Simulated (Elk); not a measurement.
Zn: equation of state with PBE

Zn:

```
CELL_PARAMETERS angstrom
0.00000 1.96478 1.96478
1.96478 0.00000 1.96478
1.96478 1.96478 0.00000
ATOMIC_POSITIONS crystal
Zn 0.00000 0.00000 0.00000
```

This isn't the form of Zn at room conditions, which is hcp.

- Program: Elk 11.2.3 (patched build)
- Task: equation of state
- Functional: PBE
- Potentials or basis: APW+lo
- rgkmax: 8
- k mesh: 12 × 12 × 12
- Occupations: fermi-dirac, width 0.05 eV
- Spin: no spin polarisation

```json
{
  "Equilibrium volume": "15.09 Å³/atom (rough: see the caveat)",
  "Bulk modulus": "70 GPa (rough)"
}
```

Energy against volume, from the lowest point:
```csv
volume (Å³/atom),energy (meV/atom)
14.259,10.18
14.563,3.97
14.866,0.47
15.169,0.00
15.473,1.76
15.776,6.42
16.080,13.13
```

All runs of the series together: 97 s on 2 threads of Arm Neoverse N1, with other jobs on the host.

Caveat: the basis is too light for moduli; the fit is doubtful: noisy points or a state that changes with volume.
